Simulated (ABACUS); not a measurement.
The system is BPO4.

```xyz
6
Lattice="-2.1660 2.1660 3.3200 2.1660 -2.1660 3.3200 2.1660 2.1660 -3.3200" Properties=species:S:1:pos:R:3 pbc="T T T"
P     0.0000    0.0000    0.0000
O     3.2057    0.5978   -0.8698
O     1.5682    1.0397    4.1898
O    -1.0397    1.5682    2.4502
O     0.5978    1.1263    0.8698
B     0.0000    2.1660    1.6600
```

| Quantity | Value |
| --- | --- |
| Program | ABACUS 3.10.1 |
| Task | single point |
| Functional | PBE |
| Potentials or basis | PseudoDojo NC SR 0.4.1 PBE standard |
| Cutoff | 1143 eV |
| Density cutoff | 4572 eV |
| Basis | plane waves |
| k mesh | 9 × 9 × 9 |
| Occupations | fermi-dirac, width 0.05 eV |
| Spin | no spin polarisation |

On this cell: pressure 7.1 GPa; largest force 1.368 eV/Å; band gap on the k mesh 7.54 eV, indirect (least direct gap 7.74 eV).

The same run follows on a disturbed copy (atoms moved at random, drawn with an rms of 0.05 Å):

```xyz
6
Lattice="-2.1660 2.1660 3.3200 2.1660 -2.1660 3.3200 2.1660 2.1660 -3.3200" Properties=species:S:1:pos:R:3 pbc="T T T"
P    -0.0351   -0.0054   -0.0306
O     3.1869    0.6044   -0.8873
O     1.5886    1.0299    4.1681
O    -1.0908    1.5714    2.4425
O     0.6138    1.1631    0.8485
B    -0.0130    2.1971    1.6866
```

Problem. What does the disturbed cell give?

Solution. The energy moves by +26.3 meV/atom; pressure 7.8 GPa; largest force 2.755 eV/Å; band gap on the k mesh 7.23 eV, indirect (least direct gap 7.54 eV).

Forces in eV/Å, atoms in the order of the input:
```
P    0.952  1.581  2.045
O    0.791  0.827  1.481
O   -1.314  1.275 -0.859
O    0.641 -0.399 -0.110
O   -0.684 -1.968 -1.337
B   -0.387 -1.316 -1.220
```

Stress tensor (GPa, compression positive):
```
11.47 -3.75  0.15
-3.75  4.59 -2.94
 0.15 -2.94  7.45
```

Caveats: there are fewer bands than atomic start orbitals, so a level may be missed at k points of high symmetry; an odd mesh through Γ misses points on the zone boundary, where band edges often lie; forces of over 1 eV/Å show positions far from the minimum, so gaps and moduli don't describe the material at rest (some runs).

Cost: of two timed runs behind this (PBE single point; inputs of 6 atoms), the shorter took 65 s of wall time and the longer 3.9 min, on 4 MPI ranks of Intel Xeon Platinum 8375C (Ice Lake). Launch command: `OMP_NUM_THREADS=1 mpirun -np 4 abacus > log`. The hosts were shared with other jobs, which can slow a run.
